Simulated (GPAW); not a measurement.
CoPd3:

```xyz
4
Lattice="3.8504 0.0000 0.0000 0.0000 3.8504 0.0000 0.0000 0.0000 3.8504" Properties=species:S:1:pos:R:3 pbc="T T T"
Pd    1.9252    1.9252    0.0000
Pd    1.9252    0.0000    1.9252
Pd    0.0000    1.9252    1.9252
Co    0.0000    0.0000    0.0000
```

The cell comes from a database or a generator and needn't be the stable form of this composition.

- Program: GPAW 26.7.0
- Task: relaxation of cell and atoms
- Functional: PBEsol
- Dispersion: D3
- Potentials or basis: PAW data sets generated in the run's folder for this functional
- Cutoff: 600 eV
- Basis: pw
- k mesh: 5 × 5 × 5
- Occupations: fermi-dirac, width 0.05 eV
- Spin: collinear spin, ferromagnetic start
- Starting moments: [0.0, 0.0, 0.0, 2.0] μB

At the start: pressure -11.7 GPa; volume 14.27 Å³/atom.

How do energy, volume and symmetry change on relaxing?

Over 4 steps the energy falls by 33.6 meV/atom and the volume is 13.39 Å³/atom (-6.1 %); space group Pm-3m (No. 221, to 0.05 Å); moment 2.91 μB per cell.

The path:
| step | energy change (eV) | largest force (eV/Å) | pressure (GPa) | volume (Å³) |
| --- | --- | --- | --- | --- |
| 1 | 0.0000 | 0.0000 | -11.72 | 57.08 |
| 2 | -0.0422 | 0.0000 | -9.96 | 56.45 |
| 3 | -0.1327 | 0.0000 | 1.33 | 53.22 |
| 4 | -0.1343 | 0.0000 | -0.12 | 53.57 |

Final structure:
```cif
data_structure
_symmetry_space_group_name_H-M 'P 1'
_symmetry_Int_Tables_number 1
_cell_length_a 3.7698
_cell_length_b 3.7698
_cell_length_c 3.7698
_cell_angle_alpha 90.000
_cell_angle_beta 90.000
_cell_angle_gamma 90.000
_cell_volume 53.57
loop_
_atom_site_label
_atom_site_type_symbol
_atom_site_fract_x
_atom_site_fract_y
_atom_site_fract_z
_atom_site_occupancy
Pd1 Pd 0.50000 0.50000 0.00000 1
Pd2 Pd 0.50000 0.00000 0.50000 1
Pd3 Pd 0.00000 0.50000 0.50000 1
Co1 Co 0.00000 0.00000 0.00000 1
```

Caveat: each step starts from the last one's moments, so a moment once lost doesn't come back; the real-space grid changes only in steps as the cell moves; pairwise dispersion overbinds metals, which lowers pressure and volume.

Timing: the PBEsol+D3 cell relaxation behind this (4 atoms in its input) took 4.1 min of wall time on one thread of Arm Neoverse V1. The host was shared with other jobs, which can slow a run.
